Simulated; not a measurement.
Cu2Se

```yaml
crystal:
  lattice:
    - [0.00000, 2.90101, 2.90101]
    - [2.90101, 0.00000, 2.90101]
    - [2.90101, 2.90101, 0.00000]
  atoms:
    - { symbol: Cu, position: [0.75000, 0.75000, 0.75000] }
    - { symbol: Cu, position: [0.25000, 0.25000, 0.25000] }
    - { symbol: Se, position: [0.00000, 0.00000, 0.00000] }
```

Atom numbers follow the list: Cu1, Cu2, Se3.

Structure from Materials Project entry mp-16366 (possibly hypothetical), not relaxed further.

All numbers are computed: DFT, r2SCAN, all-electron LAPW, scalar-relativistic; DFT, r2SCAN, PAW with the program's default frozen-core files, scalar-relativistic.

For LAPW: a Γ-centred 11×11×11 k mesh, Fermi–Dirac smearing of 0.05 eV, basis error target 1 meV/atom, no spin polarisation. PAW takes a cutoff of 500 eV at this cell (files made with PBE, cores remade for this functional). The runs share mesh, smearing and spin set-up. Values come from LAPW unless marked.

| Quantity | Value |
| --- | --- |
| Pressure at this cell | -1.31 GPa |
| Band gap | none at this level of theory (metallic, semimetallic, or a small gap that the functional closes) |
| Density of states at the Fermi level (0.2 eV bin) | 0.01 states/eV per cell |
| Löwdin charges (with 0.28 e of the cell spilling out of the atomic basis, so their sizes and signs hang on that basis) | Cu1 0.53, Se3 -0.78 e |
| Bader charges (from the PAW run) | Cu1 +0.40, Se3 -0.80 e |
| Volume per atom | 109.8 bohr³ |

Of two timed runs behind this (inputs of 3 atoms), the shorter needed 47 s of wall time and the longer 54 s, on one thread (processor not recorded). Launch command: `dft run input.yaml --threads 1 --pin off --max-ram 3072MiB --backend cpu --events-out ev --progress --plain --runs-dir out`. The program was a development build.
